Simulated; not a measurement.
**Choice of functional: LaP**

```yaml
crystal:
  lattice:
    - [0.00000, 3.01250, 3.01250]
    - [3.01250, 0.00000, 3.01250]
    - [3.01250, 3.01250, 0.00000]
  atoms:
    - { symbol: La, position: [0.00000, 0.00000, 0.00000] }
    - { symbol: P, position: [0.50000, 0.50000, 0.50000] }
```

Atom numbers follow the list: La1, P2.

The cell is COD entry 1538844, as deposited and not checked against the literature; nothing was relaxed.

No spin–orbit coupling, which matters for the heavy atoms here.

One fixed cell is solved with several functionals by LAPW (all electrons), scalar-relativistically. A positive pressure means that the functional wants a larger cell.

Numerical set-up: a Γ-centred 10×10×10 k mesh, Fermi–Dirac smearing of 0.05 eV, basis error target 0.5 meV/atom, no spin polarisation.

Gaps under 0.4 eV may close at points that the mesh misses.

Q: Order the settings by the pressure that they give at this fixed cell, lowest first.
A. r²SCAN
B. LDA
C. PBEsol
D. PBE

A: B (-3.21 GPa), C (-1.70 GPa), D (1.04 GPa), A (1.84 GPa).

```json
{"setting": "PBE", "P (GPa)": "1.04", "gap over the k mesh and a high-symmetry path (eV)": "none", "lowest level at Γ above −25 eV, from the valence-band top or, without a gap, the Fermi level (eV)": "-15.29"}
{"setting": "LDA", "P (GPa)": "-3.21", "gap over the k mesh and a high-symmetry path (eV)": "none", "lowest level at Γ above −25 eV, from the valence-band top or, without a gap, the Fermi level (eV)": "-15.24"}
{"setting": "PBEsol", "P (GPa)": "-1.70", "gap over the k mesh and a high-symmetry path (eV)": "none", "lowest level at Γ above −25 eV, from the valence-band top or, without a gap, the Fermi level (eV)": "-15.23"}
{"setting": "r²SCAN", "P (GPa)": "1.84", "gap over the k mesh and a high-symmetry path (eV)": "0.05", "lowest level at Γ above −25 eV, from the valence-band top or, without a gap, the Fermi level (eV)": "-15.98"}
```

Cost: 4 timed runs behind this (inputs of 2 atoms) needed 9.4 to 14 s of wall time each, on one thread (processor not recorded). The program was a development build.
